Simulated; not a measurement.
Input and command of a calculation (plane waves; scalar-relativistic PAW potentials unless the input names others):

```yaml
crystal:
  lattice:
    - [3.26550302, 0.0, 0.0]
    - [0.0, 3.26550302, 0.0]
    - [0.0, 0.0, 3.26550302]
  atoms:
    - { symbol: Li, position: [0.0, 0.0, 0.0] }
    - { symbol: Hg, position: [0.5, 0.5, 0.5] }
basis:
  ecutwfc: 420
kpoints:
  mp_grid: { grid: [12, 12, 12] }
hamiltonian:
  xc: pbe
scf:
  max_iter: 80
output:
  forces: true
  eigenvalues: true
  stress: true
```

```bash
dft run input.yaml --threads 1 --pin off --max-ram 1331MiB --backend cpu --events-out ev --progress --plain --runs-dir out
```

**Question.** What will the program do with this input?

**Answer.** The program refuses it, because of no occupation method (scf.occupations: {"method": "gaussian", "width": 0.1} → not typed). With the sound run's settings it is accepted.

Abridged log:
```
Error: YAML parse error: `scf.occupations.method` is required: fixed only where the cell keeps a band gap throughout the run, explicit beside scf.occupations.values (under evaluate: without them), else a smearing such as fermi_dirac (scf.occupations.width is optional; its entry in the input reference gives the default)
```